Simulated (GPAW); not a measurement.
Runs of GPAW 26.7.0 on ZrSe2. It takes space group P-3m1 (No. 164, trigonal). Conventional cell: a = 3.798 Å, b = 3.798 Å, c = 6.192 Å, α = 90.00°, β = 90.00°, γ = 120.00°. Zr (site symmetry -3m) has 6 Se at 2.68 Å as nearest neighbours. Se (site symmetry 3m) is surrounded by 3 Zr at 2.68 Å. 

| task | level | potentials or basis | spin | cell | k mesh | optimizer | fmax | max steps | target pressure | convergence | gap on the mesh (eV) | pressure (GPa) | largest force (eV/Å) |
| --- | --- | --- | --- | --- | --- | --- | --- | --- | --- | --- | --- | --- | --- |
| relaxation of cell and atoms | LDA | the program's PAW data sets (release 1.2.1) made for this functional, pw | off | relaxed to 2 GPa | 8 × 8 × 5 | LBFGS | 0.02 eV/Å | 100 | 2 GPa | density=1e-05 forces=0.0001 | none | 2.0 | 0.01 |
| band structure | r2SCAN | GPAW PAW data sets (gpaw-data 1.2.1), pw | SOC, no magnetisation | as given | 6 × 6 × 4 | - | - | - | - | - | 0.54 | 1.3 | 0.13 |
| band structure | PBEsol | PAW data sets generated in the run's folder for this functional, pw | off | as given | 8 × 8 × 5 | - | - | - | - | - | 0.36 | -1.4 | (a) |
| band structure | LDA | the program's PAW data sets (release 1.2.1) made for this functional, pw | off | as given | 8 × 8 × 5 | - | - | - | - | - | (b) | -3.5 | 0.11 |
| relaxation of cell and atoms | BLYP+D4 | PAW data sets generated in the run's folder for this functional, pw | off | relaxed to 2 GPa | 8 × 8 × 5 | BFGS | 0.05 eV/Å | 40 | 2 GPa | density=1e-05 forces=0.0001 | none | 2.2 | 0.04 |
| band structure | LDA | the program's PAW data sets (release 1.2.1) made for this functional, pw | SOC, no magnetisation | as given | 6 × 6 × 3 | - | - | - | - | - | (c) | -3.4 | 0.13 |

Alike in all rows: cutoff (eV) 600; smearing fermi-dirac 0.05 eV.

Task: Fill in the values left out.

Result: (a) 0.07; (b) 0.33; (c) 0.22.

Caveats: the real-space grid changes only in steps as the cell moves (some runs); spin-orbit coupling was added after a scalar SCF, so levels and gaps hold it while energy, forces, pressure and moments don't (some runs); this program's spin-orbit splittings come out too wide for heavy elements (some runs); the PAW data sets were made with another functional, which shifts forces and pressure a little (some runs); this functional lacks dispersion, which binds the layers, so the pressure and a relaxed spacing across them are unreliable (some runs); the mesh misses the band edges, which the band path finds closer together (some runs).

A k mesh can miss the band edges, and rows without SOC leave out spin-orbit coupling on Se, Zr.

A gap of «none» marks a metal or a gap under the smearing width.

Runs at the PBE level aren't shown here.

Wall-clock times with 3 atoms in the input: PBEsol band structure, 1.8 min; LDA band structure (2 runs), 1.8 to 2.2 min each; r2SCAN band structure, 5.7 min; LDA cell relaxation, 6.5 min; BLYP+D4 cell relaxation, 9.7 min. They ran on one thread of Arm Neoverse V1 or Intel Xeon Platinum 8375C (Ice Lake). The times give a sense of scale, and aren't a controlled comparison. The hosts were shared with other jobs, which can slow a run.
